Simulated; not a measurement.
# InHg: a relaxation

The task is a relaxation on InHg. The structure is shown as the input types it.

Program: an electronic-structure code. Level of theory: DFT, PBEsol, PAW with the program's default frozen-core files, scalar-relativistic; relaxation of cell and atoms. These are calculated values, not measurements.

3 further runs of the same task are left out: 3 that didn't finish.

## (1) The structure to begin with

Symmetry: R-3m, No. 166, trigonal system. The conventional cell has a = 3.592 Å, b = 3.592 Å, c = 13.072 Å, α = 90.00°, β = 90.00°, γ = 120.00°. In (site symmetry -3m) has 6 Hg at 3.01 Å as nearest neighbours. Hg (site symmetry -3m) is surrounded by 6 In at 3.01 Å.

As a file:

```
CELL_PARAMETERS angstrom
1.79600 1.03692 4.35733
-1.79600 1.03692 4.35733
0.00000 -2.07384 4.35733
ATOMIC_POSITIONS crystal
In 0.50000 0.50000 0.50000
Hg 0.00000 0.00000 0.00000
```

## (2) Running it

input.yaml

```yaml
crystal:
  lattice:
    - [1.796, 1.03692108347, 4.3573333333]
    - [-1.796, 1.03692108347, 4.3573333333]
    - [0.0, -2.07384216693, 4.3573333333]
  atoms:
    - { symbol: In, position: [0.5, 0.5, 0.5] }
    - { symbol: Hg, position: [0.0, 0.0, 0.0] }
kpoints:
  mp_grid: { grid: [14, 14, 14] }
scf:
  occupations: { method: fermi_dirac, width: 0.08 }
  mixing: { algorithm: broyden, beta: 1.0, ndim: 1, preconditioner: none }
  max_iter: 60
hamiltonian:
  xc: pbesol
  pseudopotentials: { kind: paw }
relax:
  f_tol: 0.002
  max_steps: 80
  cell: {}
output:
  forces: true
  stress: true
  write_density: true
  write_potential: true
  elf: true
  volumetric_format: npy
```

On the command line:

```bash
dft run input.yaml --threads 1 --pin off --max-ram 2048MiB --backend cpu --events-out ev --progress --plain --runs-dir out
```

**Question.** How will this run end, and is anything wrong with its input?

The program finished normally. Convergence says nothing about whether the input makes sense.

In the input, scf.mixing.algorithm is broyden; scf.mixing.beta is 1.0; scf.mixing.ndim is 1; scf.mixing.preconditioner is none. What could go wrong: mixing too aggressive. Here it converged all the same; such a setting changes the road, not the converged state. Several mixing settings were changed at once, so this run can't tell how much each is to blame.

The test: delete scf.mixing.algorithm, scf.mixing.beta, scf.mixing.ndim and scf.mixing.preconditioner (the default then holds).

Timing: of two timed runs behind this (inputs of 2 atoms), the shorter took 50 s of wall time and the longer 81 s, on one thread of Arm Neoverse V2. Of these: PBEsol relaxation, 50 s. The hosts were shared with other jobs. The program was a development build.
